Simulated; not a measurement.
## All-electron card of FeBr₂

```xyz
3
Lattice="3.7720 0.0000 0.0000 -1.8860 3.2666 0.0000 0.0000 0.0000 6.2230" Properties=species:S:1:pos:R:3 pbc="T T T"
Fe    0.0000    0.0000    0.0000
Br    0.0000    2.1778    1.5557
Br    1.8860    1.0889    4.6673
```

Atom numbers follow the list: Fe1, Br2, Br3.

The cell is COD entry 9014284, as deposited and not checked against the literature; nothing was relaxed. Its inner coordinates are ideal values, not refined ones.

Other magnetic orders may lie lower; this is the state that the run reached.

All numbers are computed: DFT, PBE, all-electron LAPW, scalar-relativistic; DFT, PBE, PAW with the program's default frozen-core files, scalar-relativistic; DFT, PBE, all-electron PAW with datasets made for the crystal, scalar-relativistic.

For LAPW: a Γ-centred 13×13×7 k mesh, Fermi–Dirac smearing of 0.03 eV, basis error target 1 meV/atom, spin-polarised from start moments Fe1 3 μB. PAW takes a cutoff of 420 eV at this cell. The crystal-made all-electron datasets (AE datasets) take a cutoff of 220 eV at this cell. The runs share mesh, smearing and spin set-up. Values come from LAPW unless marked.

```yaml
Pressure_at_this_cell: -1.83 GPa
Band_gap: none at this level of theory (metallic, semimetallic, or a small gap that the functional closes)
Stress_xx_yy_zz_compression_positive: -1.85, -1.85, -1.77 GPa
Largest_force: 0.613 eV/Å on Br2
Moment_of_the_cell: 4.00 μB
Moments_in_the_spheres: Fe1 3.58, Br2 0.16 μB
Density_of_states_at_the_Fermi_level_0.2_eV_bin: 2.81 states/eV per cell
Löwdin_charges_with_0.18_e_of_the_cell_spilling_out_of_the_atomic_basis_so_their_sizes_and_signs_hang_on_that_basis: Fe1 0.98, Br2 -0.40 e
Bader_charges_from_the_PAW_run: Fe1 +1.08, Br2 -0.54 e
Contact_hyperfine_fields_crystal-made_datasets: Fe1 -21.9, Br2 13.7 T, core polarisation included, positive along the moment of the spin-up electrons
Volume_per_atom: 25.56 Å³
```

Run times: 3 timed runs behind this (inputs of 3 atoms) needed 41 s to 2.1 min of wall time each, on one thread (processor not recorded). The program was a development build.
